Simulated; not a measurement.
# K2S: the effect of functional

K2S:

```
CELL_PARAMETERS angstrom
0.00000 3.68206 3.68206
3.68206 0.00000 3.68206
3.68206 3.68206 0.00000
ATOMIC_POSITIONS crystal
K 0.25000 0.25000 0.25000
K 0.75000 0.75000 0.75000
S 0.00000 0.00000 0.00000
```

The cell is a database's computed one.

The cell isn't the ideal one: volume scaled by 0.98.

Alike in all runs:

| Property | Result |
| --- | --- |
| Program | unnamed code |
| Task | single point |
| Potentials or basis | built-in PAW |
| k mesh | 6 × 6 × 6 |
| Occupations | fermi-dirac, width 0.05 eV |
| Spin | no spin polarisation |

| functional | cutoff | gap on the mesh (eV) | pressure (GPa) |
| --- | --- | --- | --- |
| LDA | 420 eV (not typed: the program's choice for these potentials) | 2.14 | -1.4 |
| PBEsol | 420 eV (not typed: the program's choice for these potentials) | ? | ? |
| r2SCAN | 500 eV (not typed: the program's choice for these potentials) | 2.80 | 0.4 |

Task: What does the run with functional PBEsol give?

Result: gap on the mesh 2.32 eV; pressure -0.2 GPa.

Caveats: the PAW data sets come from PBE, with cores solved anew for the run's functional, which leaves a small shift of forces and pressure.

A k mesh can miss the band edges.

Wall-clock times with 3 atoms in the input: LDA single point, 0.76 s; PBEsol single point, 0.82 s; r2SCAN single point, 2.2 s. They ran on 2 threads of Arm Neoverse V2. The times give a sense of scale, and aren't a controlled comparison. The hosts were shared, and the program was a development build.
